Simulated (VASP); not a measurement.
Crystal: Ti2GeC.

```
Ge Ti C
1.0
     3.08729    0.00000    0.00000
    -1.54365    2.67367    0.00000
     0.00000    0.00000   12.91561
Ge Ti C
2 4 2
Cartesian
  0.0000 1.7824 9.6867
  1.5436 0.8912 3.2289
  1.5436 0.8912 11.7617
  0.0000 1.7824 1.1539
  0.0000 1.7824 5.3039
  1.5436 0.8912 7.6117
  0.0000 0.0000 0.0000
  0.0000 0.0000 6.4578
```

The cell is a database's computed one.

| Quantity | Value |
| --- | --- |
| Program | VASP 6.6.1 |
| Task | single point |
| Functional | PBE |
| Potentials or basis | VASP PAW PBE potentials, release 64 (Ge_d, Ti_sv, C) |
| Cutoff | 520 eV |
| k mesh | 10 × 10 × 2 |
| Occupations | fermi-dirac, width 0.05 eV |
| Spin | no spin polarisation |

On this cell: pressure 1.3 GPa; largest force 0.148 eV/Å; band gap on the k mesh none (metal or under the smearing width).

The same run follows on a disturbed copy (atoms moved at random, drawn with an rms of 0.05 Å):

```
CELL_PARAMETERS angstrom
3.08729 0.00000 0.00000
-1.54365 2.67367 0.00000
0.00000 0.00000 12.91561
ATOMIC_POSITIONS crystal
Ge 0.33184 0.67885 0.75106
Ge 0.68899 0.33926 0.24653
Ti 0.66073 0.31903 0.91003
Ti 0.32393 0.66132 0.08874
Ti 0.34005 0.68681 0.40872
Ti 0.67229 0.33956 0.59206
C 0.99870 0.00057 0.00007
C 0.99804 0.99660 0.50040
```

Task: What changes?

Result: The energy (extrapolated to zero smearing) moves by +9.4 meV/atom; pressure 0.9 GPa; largest force 0.777 eV/Å; band gap on the k mesh none (metal or under the smearing width).

Forces in eV/Å, atoms in the order of the input:
```
Ge   0.067 -0.127 -0.041
Ge  -0.204 -0.030  0.399
Ti  -0.110  0.403  0.289
Ti   0.236  0.160 -0.279
Ti   0.138 -0.482  0.529
Ti  -0.099 -0.163 -0.753
C   -0.027 -0.371 -0.131
C   -0.002  0.608 -0.014
```

Stress tensor (GPa, compression positive):
```
0.40 0.20 0.02
0.20 0.43 0.09
0.02 0.09 1.91
```

Of two timed runs behind this (PBE single point; inputs of 8 atoms), the shorter took 3 min of wall time and the longer 13 min, on one MPI rank of Intel Xeon Platinum 8259CL (Skylake/Cascade Lake). Launch command: `mpirun -np 1 vasp_std > vasp.out`. The hosts were shared with other jobs.
